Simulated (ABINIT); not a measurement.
Ti2Co: single point with PBE

Ti2Co:

```xyz
6
Lattice="0.0000 3.3650 3.3650 3.3650 0.0000 3.3650 3.3650 3.3650 0.0000" Properties=species:S:1:pos:R:3 pbc="T T T"
Co    5.0475    5.0475    5.0475
Co    3.3650    3.3650    3.3650
Ti    2.5238    0.8413    2.5238
Ti    2.5238    2.5238    0.8413
Ti    0.8413    2.5238    2.5238
Ti    0.8413    0.8413    0.8413
```

* Program: ABINIT 10.8.3 (patched build)
* Task: single point
* Functional: PBE
* Potentials or basis: JTH PAW PBE v2.0
* Cutoff: 707 eV
* k mesh: 7 × 7 × 7
* Occupations: fermi-dirac, width 0.05 eV
* Spin: collinear spin, ferromagnetic start
* Starting moments: [5.0, 5.0, 2.5, 2.5, 2.5, 2.5] μB
* Fine-grid cutoff: 1306.15 eV

* Pressure: 24.0 GPa
* Band gap on the k mesh: none (metal or under the smearing width)
* Net moment: 1.03 μB per cell
* Site moments: Co +0.54; Ti +0.01 μB

Levels at points of the mesh, in eV from the Fermi level:
Spin up:
```
           k point  band 40  band 41  band 42  band 43  band 44  band 45
(0.00, 0.00, 0.00)    -0.10    -0.10    -0.10    -0.08    -0.08     4.00
```
Spin down:
| k point | band 37 | band 38 | band 39 | band 40 | band 41 | band 42 | band 43 | band 44 |
| --- | --- | --- | --- | --- | --- | --- | --- | --- |
| (0.00, 0.00, 0.00) | -0.82 | -0.82 | -0.82 | 0.17 | 0.17 | 0.24 | 0.24 | 0.24 |

Run time: 7.9 min on 4 MPI ranks on Intel(R) Xeon(R) Platinum 8175M CPU @ 2.50GHz (Skylake/Cascade Lake) (shared host), peak memory 0.96 GiB a rank.

Caveat: the moment fell far below its start of 5 μB, so a state of higher moment may lie lower in energy; the atomic spheres overlap.
